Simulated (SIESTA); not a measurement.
Crystal: ThP.

```xyz
2
Lattice="0.0000 2.9120 2.9120 2.9120 0.0000 2.9120 2.9120 2.9120 0.0000" Properties=species:S:1:pos:R:3 pbc="T T T"
Th    2.9120    2.9120    2.9120
P     0.0000    0.0000    0.0000
```

```yaml
Program: SIESTA 5.4.2
Task: relaxation of cell and atoms
Functional: PBE
Potentials_or_basis: PseudoDojo 0.4 standard with unnamed-code NC actinides (PBE files)
Basis: DZDP (energy shift 0.003 Ry; two zetas on semicore shells)
Grid_cutoff: 800 Ry
Energy_shift: 0.003 Ry
k_mesh: 6 × 6 × 6
Occupations: fermi-dirac, width 0.05 eV
Spin: no spin polarisation
```

At the start: pressure 6.5 GPa; volume 24.69 Å³/atom.

Question: Where does the relaxation end?

Answer: Over 8 steps the energy falls by 37.7 meV/atom and the volume is 26.73 Å³/atom (+8.3 %); space group Fm-3m (No. 225, to 0.05 Å).

Step by step:
| step | energy change (eV) | largest force (eV/Å) | pressure (GPa) | volume (Å³) |
| --- | --- | --- | --- | --- |
| 1 | 0.0000 | 0.0000 | 6.46 | 49.39 |
| 2 | -0.0516 | 0.0000 | 3.05 | 51.12 |
| 3 | -0.0740 | 0.0000 | -0.79 | 53.97 |
| 4 | -0.0754 | 0.0000 | 0.26 | 53.35 |
| 5 | -0.0377 | 0.0000 | -3.87 | 56.53 |
| 6 | -0.0755 | 0.0000 | -0.18 | 53.54 |
| 7 | -0.0754 | 0.0000 | 0.26 | 53.35 |
| 8 | -0.0755 | 0.0000 | 0.01 | 53.46 |

Final structure:
```yaml
crystal:
  lattice:
    - [0.00056, 2.99028, 2.99028]
    - [2.99028, 0.00056, 2.99028]
    - [2.99028, 2.99028, 0.00056]
  atoms:
    - { symbol: Th, position: [0.50000, 0.50000, 0.50000] }
    - { symbol: P, position: [0.00000, 0.00000, 0.00000] }
```

Caveat: short orbitals over semicore shells can move pressures by several GPa; the basis of atomic orbitals isn't converged, which shifts pressures, moduli and gaps.

The PBE cell relaxation behind this (2 atoms in its input) took 11 min (wall time) on one thread of Arm Neoverse V1. The command was `siesta < ThP.fdf > ThP.out 2>&1`. The host was shared with other jobs.
